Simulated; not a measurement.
**NbRh₃: do energies and stresses tell the same story?**

Computed with an electronic-structure code, DFT r2SCAN, scalar-relativistic, plane waves, PAW.

Cutoff 500 eV; k points 12×12×12 on the computed 4-atom cell (Γ-centred); Gaussian smearing, width 0.10 eV; no spin polarisation.

Relaxed cell: Pm-3m, a = 3.866 Å, b = 3.866 Å, c = 3.866 Å, α = 90.00°, β = 90.00°, γ = 90.00°, 4 atoms in the primitive cell. Whether it is the stable form of this composition wasn't checked.

Energies at zero smearing and pressures from the stress tensor, at volumes with shape and atoms relaxed:
```
V (Å³/atom) E − E(first) (meV/atom) P (GPa)
     13.582                     0.00    19.59
     14.016                   -38.16     8.95
     14.449                   -49.89     0.00
     14.883                   -39.37    -7.53
     15.316                   -10.18   -13.85
```

Problem. Check P = −dE/dV between neighbouring volumes, and get the bulk modulus from the pressures alone.

Solution. With 1 eV/Å³ = 160.2 GPa:
| middle V (Å³/atom) | −ΔE/ΔV (GPa) | mean P (GPa) |
| --- | --- | --- |
| 13.799 | 14.105 | 14.273 |
| 14.232 | 4.333 | 4.476 |
| 14.666 | -3.885 | -3.764 |
| 15.099 | -10.792 | -10.688 |

The two differ by 0.17 GPa at most. The mean of two end pressures misses the average over a step by about ΔV² P″/12, up to 0.15 GPa here; with that taken off 0.01 GPa remains. Around V = 14.449 Å³/atom, the two neighbours give B = −V ΔP/ΔV = 14.449 × 16.48 / 0.867 = 274.7 GPa, against B0 = 273.2 GPa from the Birch–Murnaghan fit of the energies.

Cost: 6 runs of about 4 core-minutes in all, on Arm Neoverse V2 (shared hosts).